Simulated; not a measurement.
Runs of the program on TiSeS. The structure is trigonal, space group P3m1 (No. 156). Conventional cell: a = 3.488 Å, b = 3.488 Å, c = 6.182 Å, α = 90.00°, β = 90.00°, γ = 120.00°. Se (site symmetry 3m) has 3 Ti at 2.57 Å as nearest neighbours. Around Ti (site symmetry 3m) lie 3 S at 2.41 Å and 3 Se at 2.57 Å. S (site symmetry 3m) has 3 Ti at 2.41 Å as nearest neighbours. The cell comes from a database or a generator and needn't be the stable form of this composition.

```tsv
potentials or basis	cutoff (eV)	basis error allowed	pressure (GPa)	largest force (eV/Å)
all-electron LAPW, scalar-relativistic	245	0.002 eV/atom	-2.8	0.15
all-electron PAW datasets made for the crystal	320	-	-2.8	0.15
all-electron LAPW, inner shells corrected to Dirac's equation	245	0.002 eV/atom	-2.8	0.15
all-electron LAPW, non-relativistic	245	0.002 eV/atom	-2.5	(a)
```

Alike in all rows: task band structure; level PBEsol; no spin polarisation; cell as given; k mesh 9 × 9 × 5; smearing fermi-dirac 0.05 eV.

Q: Fill in the values left out.

A: (a) 0.19.

Caveats: this functional lacks dispersion, which binds the layers, so the pressure and a relaxed spacing across them are unreliable; relativity is left out, which matters for the heavier elements (some runs).

The runs don't all hold the same shells in valence.

Run times: 4 timed runs behind this (PBEsol band structure; inputs of 3 atoms) took 38 to 55 s of wall time each, on 2 threads of Arm Neoverse N1. Launch command: `dft run input.yaml --threads 2 --pin off --max-ram 8192MiB --backend cpu --events-out ev --progress --plain --runs-dir out`. The hosts were shared, so the times are rough. The program was a development build.
